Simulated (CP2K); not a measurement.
## YS under changes of volume

One of the cells (20.653 Å³/atom); the others are scaled copies at fixed shape and fractional positions:

```
Y S
1.0
     3.88011    0.00000    0.00000
     1.94005    3.36027    0.00000
     1.94005    1.12009    3.16809
Y S
1 1
Direct
  0.50000 0.50000 0.50000
  0.00000 0.00000 0.00000
```

```yaml
Program: CP2K 2026.2
Functional: r2SCAN
Potentials_or_basis: POTENTIAL_UZH Y GTH-SCAN-q11, S GTH-SCAN-q6; TZVP-MOLOPT-SCAN-GTH basis
Density_cutoff: 9184 eV
k_mesh: 8 × 8 × 8
Occupations: fermi-dirac, width 0.05 eV
Spin: no spin polarisation
```

```tsv
volume (Å³/atom)	energy over the lowest point (meV/atom)	pressure (GPa)
19.414	49.09	10.1
19.827	26.88	7.2
20.240	11.67	4.6
20.653	?	?
21.066	0.00	0.1
21.479	2.22	-1.8
21.892	9.10	-3.5
```

Q: What does the run at 20.653 Å³/atom give?

A: Energy over the lowest point 2.96 meV/atom; pressure 2.2 GPa.

Worked out: A Birch-Murnaghan fit of order 3 (a polynomial in V^(-2/3)) to the other rows has its minimum at 21.09 Å³/atom with B0 = V·E''(V) = 102 GPa and B' = 4.3. It gives 2.97 meV/atom at 20.653 Å³/atom, against the run's 2.96, and -dE/dV = 2.2 GPa, against 2.2.

Energies are extrapolated to zero smearing.

Caveats: the basis of atomic orbitals isn't converged, which shifts pressures, moduli and gaps.

Run times: 7 timed runs behind this (r2SCAN single point; inputs of 2 atoms) needed 2.9 to 3.7 min of wall time each (median 3.4 min), on one thread of Arm Neoverse V1. Launch command: `OMP_NUM_THREADS=1 cp2k.psmp -i ys_eos.inp -o ys_eos.out`. The hosts were shared, so the times are rough.
